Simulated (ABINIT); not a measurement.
# CuO (P-1) in ABINIT: further runs, part 2 of 2

ABINIT 10.8.3 (patched build). Earlier steps stand in the parts before.

### 3 Single point, PBEsol

The input, run.abi:

```
pp_dirpath "./"
pseudos "Cu.upf, O.upf"

acell 2.8795009639 2.8795445824 5.1763974908 Angstrom
rprim
     1.0000000000     0.0000000000     0.0000000000
     0.0135690756     0.9999079359     0.0000000000
     0.0033798383     0.0033314483     0.9999887390
ntypat 2
znucl 29 8
natom 4
typat 1 1 2 2
xcart
     0.0369184058     2.7205248263     0.0000000000
     2.7372648430     0.0162940698     4.8909317075
     5.4578081029     0.0335336635     7.3352931889
     0.0905583946     5.4401041288     2.4465702261
chkprim 0
chksymtnons 0
tolsym 1.0e-6

ecut 52.0

kptopt 1
ngkpt 7 7 4
nshiftk 1
shiftk 0.0 0.0 0.0

ixc -116133

nband 30
occopt 3
tsmear 0.00183747

nstep 100
tolvrs 1.0e-10

iomode 3
prtwf 0
prteig 0
prtebands 0
enunit 1
prtden 1
prtvha 1
prtvclmb 1
prtpot 1
prtelf 1
```

Potentials or basis: PseudoDojo NC SR PBEsol v0.4 stringent.

Run with:

```bash
$ abinit run.abi > log 2>&1
```

run.abo:

```text
.Version 10.8.3 of ABINIT
 Symmetries : space group P-1 (#  2); Bravais aP (primitive triclinic)
================================================================================
 Values of the parameters that define the memory need of the present run
     intxc =       0    ionmov =       0      iscf =       7    lmnmax =       6
     lnmax =       6     mgfft =      64  mpssoang =       3    mqgrid =    3176
     natom =       4  nloc_mem =       1    nspden =       1   nspinor =       1
    nsppol =       1      nsym =       2    n1xccc =    2501    ntypat =       2
    occopt =       3   xclevel =       2
       mpw =        5225          nfft =       82944          nkpt =          99
================================================================================
================================================================================

--------------------------------------------------------------------------------
------------- Echo of variables that govern the present computation ------------
--------------------------------------------------------------------------------
 -outvars: echo values of preprocessed input variables --------
            acell      5.4414682011E+00  5.4415506281E+00  9.7819735764E+00 Bohr
              amu      6.35460000E+01  1.59994000E+01
          chkprim           0
      chksymtnons           0
             ecut      5.20000000E+01 Hartree
           enunit           1
                       outvar_i_n : Printing only first  50 k-points.
              ixc     -116133
                       outvar_i_n : Printing only first  50 k-points.
         kptrlatt        7    0    0      0    7    0      0    0    4
          kptrlen      3.80902774E+01
            natom           4
            nband          30
            ngfft          36      36      64
             nkpt          99
            nstep         100
             nsym           2
           ntypat           2
                       prtocc : prtvol=0, do not print more k-points.
           occopt           3
        prtebands           0
           prteig           0
           prtelf           1
           prtpot           1
         prtvclmb           1
           prtvha           1
            prtwf           0
            rprim      1.0000000000E+00  0.0000000000E+00  0.0000000000E+00
                       1.3569075600E-02  9.9990793590E-01  0.0000000000E+00
[... 176 lines left out ...]
    2     -0.00000000000000    -0.00000000000000    -0.00000000000000
    3      0.00638937412034    -0.00795946188244     0.00894045259596
    4     -0.00638937412034     0.00795946188244    -0.00894045259596
 frms,max,avg= 5.5393867E-03 8.9404526E-03   0.000E+00  0.000E+00  0.000E+00 e/A
 length scales=  5.441468201058  5.441550628077  9.781973576448 bohr
              =  2.879500963900  2.879544582400  5.176397490800 angstroms
 Fermi (or HOMO) energy (eV) =   6.40835   Average Vxc (eV)= -12.14533
 Eigenvalues (   eV  ) for nkpt=  99  k points:
 kpt#   1, nband= 30, wtk=  0.00510, kpt=  0.0000  0.0000  0.0000 (reduced coord)
-106.06246 -106.05846  -63.74032  -63.73556  -63.70515  -63.69745  -63.40485  -63.40217
 -13.58339  -12.23882   -2.10957    0.77707    0.80568    2.53598    2.87671    2.88087
   2.99236    3.29910    3.56932    3.99117    4.00141    4.05317    4.13933    4.40873
   7.06192    7.09461    7.82069   12.42834   13.65460   19.87165
 prteigrs : prtvol=0 or 1, do not print more k-points.

--- !EnergyTerms
iteration_state     : {dtset: 1, }
comment             : Components of total free energy in Hartree
kinetic             :  2.06650656250532E+02
hartree             :  1.47062926818347E+02
xc                  : -5.59258810523094E+01
Ewald energy        : -2.40917464926285E+02
psp_core            :  9.21628245646691E+00
local_psp           : -4.07233071981015E+02
non_local_psp       : -7.80221944834772E+01
internal            : -4.19168746917741E+02
'-kT*entropy'       : -4.90539079056272E-04
total_energy        : -4.19169237456820E+02
total_energy_eV     : -1.14061760228708E+04
band_energy         : -4.23323003986662E+01
...

 Cartesian components of stress tensor (hartree/bohr^3)
  sigma(1 1)=  3.14490802E-05  sigma(3 2)=  3.19213777E-07
  sigma(2 2)=  3.26640679E-05  sigma(3 1)=  7.35100275E-07
  sigma(3 3)=  1.64618370E-04  sigma(2 1)=  3.31974881E-06

-Cartesian components of stress tensor (GPa)         [Pressure= -2.2432E+00 GPa]
- sigma(1 1)=  9.25263883E-01  sigma(3 2)=  9.39159356E-03
- sigma(2 2)=  9.61010057E-01  sigma(3 1)=  2.16273968E-02
- sigma(3 3)=  4.84323966E+00  sigma(2 1)=  9.76703819E-02

== END DATASET(S) ==============================================================
================================================================================

 -outvars: echo values of variables after computation  --------
            acell      5.4414682011E+00  5.4415506281E+00  9.7819735764E+00 Bohr
           etotal     -4.1916923746E+02
            fcart     -0.0000000000E+00 -0.0000000000E+00 -0.0000000000E+00
                      -0.0000000000E+00 -0.0000000000E+00 -0.0000000000E+00
                       1.2425354385E-04 -1.5478688951E-04  1.7386412155E-04
                      -1.2425354385E-04  1.5478688951E-04 -1.7386412155E-04
            rprim      1.0000000000E+00  0.0000000000E+00  0.0000000000E+00
                       1.3569075600E-02  9.9990793590E-01  0.0000000000E+00
                       3.3798383000E-03  3.3314483000E-03  9.9998873900E-01
           strten      3.1449080177E-05  3.2664067911E-05  1.6461837018E-04
                       3.1921377701E-07  7.3510027538E-07  3.3197488055E-06
           xangst      1.9536378999E-02  1.4396397388E+00  0.0000000000E+00
                       1.4484981751E+00  8.6224492478E-03  2.5881695997E+00
                       2.8881476687E+00  1.7745250389E-02  3.8816699900E+00
                       4.7921439731E-02  2.8787791278E+00  1.2946692094E+00
             xred     -1.8295457449E-11  4.9999999963E-01  0.0000000000E+00
                       4.9999999998E-01 -3.6907543688E-10  5.0000000000E-01
                       9.9842396964E-01  1.6717800094E-03  7.4988709983E-01
                       1.5760303208E-03  9.9832821925E-01  2.5011290017E-01
 Calculation completed.
```

What came out:

| Quantity | Value |
| --- | --- |
| Free energy | -11406.1760 eV |
| Pressure | -2.2 GPa |
| Largest force | 0.014 eV/Å |
| Band gap on the k mesh | none (metal or under the smearing width) |
| Valence electrons inside the program's atomic spheres | Cu 17.32; O 6.20 |

Forces in eV/Å, atoms in the order of the input:
```
Cu   0.000  0.000  0.000
Cu   0.000  0.000  0.000
O    0.006 -0.008  0.009
O   -0.006  0.008 -0.009
```

Caveat: the run has no spin polarisation; semilocal functionals often make such compounds metallic where correlation or magnetic order opens a gap, which also shifts bond lengths.

### 4 Single point, PBEsol

run.abi: that of step 3 with these lines changed.

```diff
@@ -1,3 +1,3 @@
 pp_dirpath "./"
-pseudos "Cu.upf, O.upf"
+pseudos "Cu.GGA_PBE-JTH.xml, O.GGA_PBE-JTH.xml"
 
@@ -21,3 +21,5 @@
 
-ecut 52.0
+ecut 26.0
+pawecutdg 48.0
+pawxcdev 0
 
@@ -35,3 +37,3 @@
 nstep 100
-tolvrs 1.0e-10
+tolvrs 1.0e-9
 
@@ -46,2 +48 @@
 prtpot 1
-prtelf 1
```

Potentials or basis: JTH PAW PBE v2.0.

Run with:

```bash
$ abinit run.abi > log 2>&1
```

run.abo:

```text
.Version 10.8.3 of ABINIT
 Symmetries : space group P-1 (#  2); Bravais aP (primitive triclinic)
================================================================================
 Values of the parameters that define the memory need of the present run
     intxc =       0    ionmov =       0      iscf =      17    lmnmax =      18
     lnmax =       6     mgfft =      48  mpssoang =       3    mqgrid =    3051
     natom =       4  nloc_mem =       2    nspden =       1   nspinor =       1
    nsppol =       1      nsym =       2    n1xccc =       1    ntypat =       2
    occopt =       3   xclevel =       2
       mpw =        1849          nfft =       34992          nkpt =          99
 PAW method is used; the additional fine FFT grid is defined by:
   mgfftf=        64    nfftf =     82944
================================================================================
================================================================================
[... 281 lines left out ...]
================================================================================

 -outvars: echo values of variables after computation  --------
            acell      5.4414682011E+00  5.4415506281E+00  9.7819735764E+00 Bohr
           etotal     -4.2782786914E+02
            fcart     -0.0000000000E+00 -0.0000000000E+00 -0.0000000000E+00
                      -0.0000000000E+00 -0.0000000000E+00 -0.0000000000E+00
                       1.1942557373E-04 -1.4565232609E-04  1.7611315185E-04
                      -1.1942557373E-04  1.4565232609E-04 -1.7611315185E-04
            rprim      1.0000000000E+00  0.0000000000E+00  0.0000000000E+00
                       1.3569075600E-02  9.9990793590E-01  0.0000000000E+00
                       3.3798383000E-03  3.3314483000E-03  9.9998873900E-01
           strten      1.9582024319E-05  2.0949127956E-05  1.3833578040E-04
                       5.6978032826E-08  4.9555998926E-07  2.5307864268E-06
           xangst      1.9536378999E-02  1.4396397388E+00  0.0000000000E+00
                       1.4484981751E+00  8.6224492478E-03  2.5881695997E+00
                       2.8881476687E+00  1.7745250389E-02  3.8816699900E+00
                       4.7921439731E-02  2.8787791278E+00  1.2946692094E+00
             xred     -1.8295457449E-11  4.9999999963E-01  0.0000000000E+00
                       4.9999999998E-01 -3.6907543688E-10  5.0000000000E-01
                       9.9842396964E-01  1.6717800094E-03  7.4988709983E-01
                       1.5760303208E-03  9.9832821925E-01  2.5011290017E-01
 Calculation completed.
```

Results:

```
Free energy                                           : -11641.7894 eV
Pressure                                              : -1.8 GPa
Largest force                                         : 0.013 eV/Å
Band gap on the k mesh                                : none (metal or under the smearing width)
Valence electrons inside the program's atomic spheres : Cu 17.33; O 4.50
```

Forces in eV/Å, atoms in the order of the input:
```
Cu   0.000  0.000  0.000
Cu   0.000  0.000  0.000
O    0.006 -0.007  0.009
O   -0.006  0.007 -0.009
```

Caveat: the PAW data sets were made with another functional, which shifts forces and pressure a little; the run has no spin polarisation; semilocal functionals often make such compounds metallic where correlation or magnetic order opens a gap, which also shifts bond lengths. With open d or f shells a metallic result of PBEsol can be an artefact of self-interaction; +U or a hybrid may open a gap.

### 5 The runs side by side

```tsv
potentials or basis	cutoff (eV)	fine-grid cutoff	gap on the mesh (eV)	pressure (GPa)	largest force (eV/Å)
PseudoDojo NC SR PBEsol v0.4.1 standard	1252	-	none	-2.3	0.01
PseudoDojo NC SR PBEsol v0.4 stringent	1415	-	none	-2.2	0.01
JTH PAW PBE v2.0	707	1306.15 eV	none	-1.8	0.01
```

Alike in all rows: task single point; level PBEsol; no spin polarisation; cell as given; k mesh 7 × 7 × 4; smearing fermi-dirac 0.05 eV.

Caveats: the run has no spin polarisation; semilocal functionals often make such compounds metallic where correlation or magnetic order opens a gap, which also shifts bond lengths; the PAW data sets were made with another functional, which shifts forces and pressure a little (some runs).

Absolute energies hang on the potentials; compare differences alone.
